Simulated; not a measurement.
# TiAu (Pmma): a single-point run

Wanted: a converged single-point run for TiAu (Pmma), and a check of what comes out. The structure is shown as the input types it.

Computed with an electronic-structure code (Kohn-Sham DFT, with the functional, basis and potentials that each input names, unless a step's input says otherwise).

2 further runs of the same task are left out: 1 for a known fault of the program, 1 that didn't finish. Runs told in other sessions of the task aren't counted.

### Step 1. The starting structure

The structure is orthorhombic, space group Pmma (No. 51). The conventional cell has a = 4.691 Å, b = 2.875 Å, c = 4.935 Å, α = 90.00°, β = 90.00°, γ = 90.00°. Au (site symmetry mm2) has 8 Ti at 2.82 to 2.89 Å and 4 Au at 2.87 to 2.97 Å in its first shell of neighbours. Ti (site symmetry mm2) has 8 Au at 2.82 to 2.89 Å and 4 Ti at 2.87 to 3.02 Å in its first shell of neighbours.

Structure file:

```
CELL_PARAMETERS angstrom
4.69093 0.00000 0.00000
0.00000 2.87454 0.00000
0.00000 0.00000 4.93460
ATOMIC_POSITIONS crystal
Au 0.25000 0.50000 0.31554
Au 0.75000 0.50000 0.68446
Ti 0.25000 0.00000 0.80793
Ti 0.75000 0.00000 0.19207
```

### Step 2. The calculation

input.yaml

```yaml
crystal:
  lattice:
    - [4.6909305407, 0.0, 0.0]
    - [0.0, 2.8745406702, 0.0]
    - [0.0, 0.0, 4.9346011713]
  atoms:
    - { symbol: Au, position: [0.25, 0.5, 0.3155384835] }
    - { symbol: Au, position: [0.75, 0.5, 0.6844615165] }
    - { symbol: Ti, position: [0.25, 0.0, 0.807932516] }
    - { symbol: Ti, position: [0.75, 0.0, 0.192067484] }
basis:
  ecutwfc: 500
  ecutrho_ratio: 4
kpoints:
  mp_grid: { grid: [8, 12, 8] }
hamiltonian:
  xc: r2scan
  hubbard: { sites: [{ species: Au, l: d, u_eff: -5.0 }] }
scf:
  occupations: { method: gaussian, width: 0.05 }
  max_iter: 100
output:
  forces: true
  stress: true
```

The run is started by

```console
$ dft run input.yaml --threads 4 --pin off --max-ram 7168MiB --backend cpu --events-out ev --progress --plain --runs-dir out
```

**Question.** How will this run end, and is anything wrong with its input?

This run ends as converged. That alone doesn't make the input a sound one.

In the input, hamiltonian.hubbard.sites is [{species: Au, l: d, u_eff: -5.0}]. The U is negative: it rewards fractional occupations of the shell, where a positive U penalises them, and shifts its filled levels up and its empty ones down.

The test: delete hamiltonian.hubbard.sites.

Of two timed runs behind this (inputs of 4 atoms), the shorter took 20 s of wall time and the longer 59 s, on 4 threads of Arm Neoverse V2. Among them: r2SCAN single point, 59 s. The hosts were shared with other jobs. The program was a development build.
